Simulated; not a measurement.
SrAl2H2: a fit and a missing row

SrAl2H2, P-3m1, a = 4.536 Å, c = 4.710 Å. The structure is a COD entry; whether it is the stable form wasn't checked. The program: PBE, PAW, 420 eV, Γ-centred 12×12×8 mesh on 5 atoms, Gaussian smearing 0.10 eV; no spin polarisation. Shape and atoms are relaxed at each volume; pressure is positive in compression.

```
V (Å³/atom) P (GPa)
     14.769     5.58
     15.273     4.04
     15.776     2.56
     16.280     1.21
     16.783     0.01
     17.287        ?
     17.790    -2.03
     18.462    -3.13
```

Q: Take V0 = 16.783 Å³/atom, count pressures from its P0 = 0.01 GPa, fit the third-order Birch–Murnaghan form to the other rows, and predict the missing pressure.

A: With the Eulerian strain f = ½[(V0/V)^(2/3) − 1] and y = (P − P0)/[3f(1 + 2f)^(5/2)], the form is the line y = B0 + 1.5 B0 (B0′ − 4) f. Rows (f, y): 0.04448, 33.7; 0.03244, 35.4; 0.02106, 36.4; 0.01025, 37.1; -0.01905, 39.3; -0.03079, 39.8. Means f = 0.009732, y = 36.950; Σ(Δf)² = 0.004322, ΣΔfΔy = -0.3374; the slope is their ratio. y = 37.71 − 78.07 f GPa, so B0 = 37.7 GPa and B0′ = 4 + 2 × (-78.07)/(3 × 37.71) = 2.62. At V = 17.287, f = -0.00977, y = 38.47 and P = -1.06 GPa. The run gave -1.08 GPa, so the fit is 0.02 GPa too high, within the rms miss on the fitted rows (0.04 GPa).

Wall-clock times with 5 atoms in the input, where recorded: PBE fixed-volume relaxation (7 runs), 91 s to 1.8 min each; PBE cell relaxation, 2.4 min. They ran on one thread of Intel Xeon at 2.5 GHz (Skylake/Cascade Lake). Each time covers all that its run computed. The hosts were shared, so the times are rough. The program was a development build.
